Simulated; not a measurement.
**NbIr: levels along high-symmetry lines**

```
CELL_PARAMETERS angstrom
2.87823 0.00000 0.00000
0.00000 2.87823 0.00000
0.00000 0.00000 3.87415
ATOMIC_POSITIONS crystal
Nb 0.50000 0.50000 0.50000
Ir 0.00000 0.00000 0.00000
```

Atom numbers follow the list: Nb1, Ir2.

The cell is the one relaxed in the Materials Project (mp-1359), not relaxed further here; entries there can be hypothetical.

No spin–orbit coupling, which matters for the heavy atoms here.

Level of theory: DFT, PBEsol, all-electron LAPW, scalar-relativistic.

The runs use a Γ-centred 14×14×11 k mesh, Fermi–Dirac smearing of 0.05 eV, basis error target 0.25 meV/atom, no spin polarisation.

Points in fractions of the reciprocal vectors of this cell: Γ (0, 0, 0), X (0, 0.5, 0), M (0.5, 0.5, 0), Z (0, 0, 0.5), R (0, 0.5, 0.5), A (0.5, 0.5, 0.5). The path joins them by straight lines in the order Γ–X–M–Γ–Z–R–A–Z–X; legs that retrace an earlier one aren't tabulated. Energies are in eV from the Fermi level.

Metal or insulator at this level of theory?

No gap opens: metallic or semimetallic.

Tabulate bands 34 to 39, counted from the lowest band of the run, along the path.


| k (1/Å) | point | band 34 | band 35 | band 36 | band 37 | band 38 | band 39 |
| --- | --- | --- | --- | --- | --- | --- | --- |
| 0.00 | Γ | -2.23 | -0.89 | -0.34 | 1.48 | 3.77 | 4.28 |
| 0.16 |  | -2.19 | -0.82 | -0.42 | 1.47 | 2.66 | 4.03 |
| 0.31 |  | -2.06 | -0.65 | -0.64 | 1.45 | 1.48 | 3.43 |
| 0.47 |  | -1.85 | -0.95 | -0.53 | 0.38 | 1.66 | 2.71 |
| 0.62 |  | -1.60 | -1.27 | -0.67 | -0.51 | 2.06 | 2.08 |
| 0.78 |  | -1.53 | -1.33 | -1.18 | -1.01 | 1.54 | 2.49 |
| 0.94 |  | -1.71 | -1.61 | -1.37 | -1.12 | 1.22 | 2.59 |
| 1.09 | X | -1.77 | -1.76 | -1.53 | -1.03 | 1.10 | 2.57 |
| 1.25 |  | -2.37 | -2.05 | -0.84 | -0.37 | 1.17 | 2.65 |
| 1.40 |  | -3.15 | -1.70 | 0.10 | 0.58 | 1.33 | 2.87 |
| 1.56 |  | -3.08 | -0.86 | 1.10 | 1.49 | 1.55 | 3.15 |
| 1.72 |  | -2.01 | 0.22 | 1.63 | 2.13 | 2.49 | 3.39 |
| 1.87 |  | -0.72 | 1.35 | 1.74 | 3.15 | 3.33 | 3.44 |
| 2.03 |  | 0.58 | 1.84 | 2.30 | 3.14 | 3.92 | 3.95 |
| 2.18 | M | 1.28 | 1.96 | 2.72 | 2.72 | 4.11 | 4.19 |
| 2.40 |  | 0.25 | 1.16 | 2.39 | 3.15 | 3.61 | 3.82 |
| 2.62 |  | -1.25 | -0.56 | 1.87 | 2.39 | 2.59 | 3.07 |
| 2.84 |  | -2.62 | -1.81 | 1.15 | 1.32 | 1.51 | 2.41 |
| 3.07 |  | -2.37 | -1.76 | 0.31 | 0.51 | 1.38 | 2.06 |
| 3.29 |  | -1.91 | -1.07 | -0.26 | 0.62 | 1.51 | 2.67 |
| 3.51 |  | -2.11 | -0.73 | -0.52 | 1.47 | 2.12 | 3.78 |
| 3.73 | Γ | -2.23 | -0.89 | -0.34 | 1.48 | 3.77 | 4.28 |
| 3.84 |  | -2.20 | -0.96 | -0.33 | 1.38 | 3.55 | 4.19 |
| 3.96 |  | -2.11 | -1.15 | -0.29 | 1.07 | 3.00 | 3.78 |
| 4.07 |  | -1.96 | -1.43 | -0.25 | 0.53 | 2.37 | 3.24 |
| 4.19 |  | -1.77 | -1.76 | -0.21 | -0.20 | 1.80 | 2.67 |
| 4.31 |  | -1.57 | -1.57 | -1.01 | -0.15 | 1.36 | 2.18 |
| 4.42 |  | -1.66 | -1.41 | -1.41 | -0.11 | 1.07 | 1.83 |
| 4.54 | Z | -1.93 | -1.34 | -1.34 | -0.10 | 0.97 | 1.70 |
| 4.69 |  | -2.01 | -1.39 | -1.30 | -0.36 | 1.18 | 1.80 |
| 4.85 |  | -2.20 | -1.53 | -1.14 | -0.88 | 1.70 | 2.06 |
| 5.01 |  | -1.95 | -1.73 | -1.44 | -0.87 | 2.34 | 2.37 |
| 5.16 |  | -1.96 | -1.92 | -1.29 | -0.41 | 2.53 | 3.05 |
| 5.32 |  | -2.16 | -1.63 | -0.78 | 0.29 | 2.48 | 3.49 |
| 5.47 |  | -2.30 | -0.50 | -0.38 | 0.92 | 2.05 | 3.48 |
| 5.63 | R | -2.35 | -0.40 | 0.44 | 1.16 | 1.52 | 3.47 |
| 5.78 |  | -2.43 | -0.26 | 0.26 | 0.62 | 1.51 | 4.09 |
| 5.94 |  | -2.23 | -0.34 | -0.20 | 0.17 | 1.48 | 4.23 |
| 6.10 |  | -1.92 | -1.27 | -0.76 | 0.86 | 1.43 | 4.14 |
| 6.25 |  | -2.08 | -1.55 | -1.30 | 1.34 | 1.68 | 4.15 |
| 6.41 |  | -2.72 | -1.74 | -1.24 | 1.27 | 2.27 | 4.56 |
| 6.56 |  | -2.52 | -2.02 | -1.17 | 1.26 | 2.43 | 5.33 |
| 6.72 | A | -2.12 | -2.12 | -1.27 | 1.29 | 2.44 | 5.75 |
| 6.94 |  | -2.59 | -2.24 | -1.09 | 1.23 | 2.42 | 4.97 |
| 7.16 |  | -2.62 | -2.61 | -1.22 | 1.15 | 2.18 | 3.49 |
| 7.38 |  | -3.10 | -2.04 | -1.60 | 1.19 | 1.63 | 2.00 |
| 7.60 |  | -2.88 | -1.82 | -1.63 | 0.69 | 1.33 | 1.40 |
| 7.82 |  | -2.46 | -1.85 | -1.17 | -0.34 | 1.51 | 1.58 |
| 8.04 |  | -2.09 | -1.58 | -1.06 | -0.52 | 1.31 | 1.65 |
| 8.26 | Z | -1.93 | -1.34 | -1.34 | -0.10 | 0.97 | 1.70 |
| 8.46 |  | -1.76 | -1.45 | -1.32 | -0.34 | 1.17 | 2.03 |
| 8.65 |  | -1.72 | -1.34 | -1.06 | -0.70 | 1.25 | 2.46 |
| 8.85 |  | -1.94 | -1.00 | -0.94 | -0.67 | 1.37 | 2.44 |
| 9.04 |  | -1.98 | -1.23 | -0.90 | -0.49 | 1.84 | 2.15 |
| 9.24 |  | -1.86 | -1.34 | -1.11 | -0.80 | 1.76 | 2.43 |
| 9.43 |  | -1.77 | -1.50 | -1.32 | -1.20 | 1.34 | 2.59 |
| 9.62 | X | -1.77 | -1.76 | -1.53 | -1.03 | 1.10 | 2.57 |

Time and hardware: the run behind this (2 atoms in its input) took 2.6 min of wall time on one thread of Arm Neoverse V1. Launch command: `dft run input.yaml --threads 1 --pin off --max-ram 2048MiB --backend cpu --events-out ev --progress --plain --runs-dir out`. The host was shared, so the time is rough. The program was a development build.
